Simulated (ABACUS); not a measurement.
**AlAs: single point with PBE**

Crystal: AlAs.

```
CELL_PARAMETERS angstrom
0.00000 2.83040 2.83040
2.83040 0.00000 2.83040
2.83040 2.83040 0.00000
ATOMIC_POSITIONS crystal
As 0.74729 0.75182 0.73766
Al 0.99711 0.98821 0.00603
```

The cell isn't the ideal one: atoms moved at random, drawn with an rms of 0.05 Å.

```json
{
 "Program": "ABACUS 3.10.1",
 "Task": "single point",
 "Functional": "PBE",
 "Potentials or basis": "PseudoDojo NC SR 0.4.1 PBE standard",
 "Cutoff": "1143 eV",
 "Density cutoff": "4572 eV",
 "Basis": "plane waves",
 "k mesh": "8 × 8 × 8",
 "Occupations": "fermi-dirac, width 0.05 eV",
 "Spin": "no spin polarisation",
 "Radial cutoff of the potentials (pseudo_rcut)": "10 bohr",
 "SCF threshold on the density": "1e-08",
 "Max SCF steps": "100",
 "Eigensolver": "dav",
 "Mixing": "broyden",
 "Mixing share": "0.7",
 "Symmetry key": "1",
 "Bands": "13"
}
```

| Property | Result |
| --- | --- |
| Pressure | 2.7 GPa |
| Largest force | 0.665 eV/Å |
| Band gap on the k mesh | 1.27 eV, indirect (least direct gap 1.89 eV) |

Forces on the atoms (eV/Å):
```
As   0.184  0.505 -0.391
Al  -0.184 -0.505  0.391
```

Stress tensor (GPa, compression positive):
```
 2.73  1.22 -1.58
 1.22  2.62 -0.55
-1.58 -0.55  2.67
```

Levels at points of the mesh, in eV from the valence-band top:
```
           k point  band 5  band 6  band 7  band 8  band 9  band 10  band 11
(0.00, 0.00, 0.00)  -34.60  -12.03   -0.36   -0.12    0.00     1.89     4.07
(0.50, 0.00, 0.00)  -34.60  -10.62   -5.72   -1.12   -0.84     1.98     4.35
(0.00, 0.50, 0.00)  -34.60  -10.64   -5.61   -1.13   -0.91     1.93     4.35
(0.50, 0.50, 0.00)  -34.60  -10.07   -5.58   -2.38   -2.27     1.27     2.15
(0.00, 0.00, 0.50)  -34.60  -10.58   -5.88   -0.99   -0.88     2.06     4.53
(0.50, 0.00, 0.50)  -34.60  -10.07   -5.58   -2.40   -2.26     1.27     2.16
(0.00, 0.50, 0.50)  -34.60  -10.07   -5.59   -2.34   -2.31     1.28     2.14
(0.50, 0.50, 0.50)  -34.60  -10.62   -5.68   -1.13   -0.85     1.96     4.34
```

Wall time 62 s on 4 MPI ranks on Intel(R) Xeon(R) Platinum 8488C (Sapphire Rapids) (shared host), peak memory 0.52 GiB a rank.

A k mesh can miss the band edges.
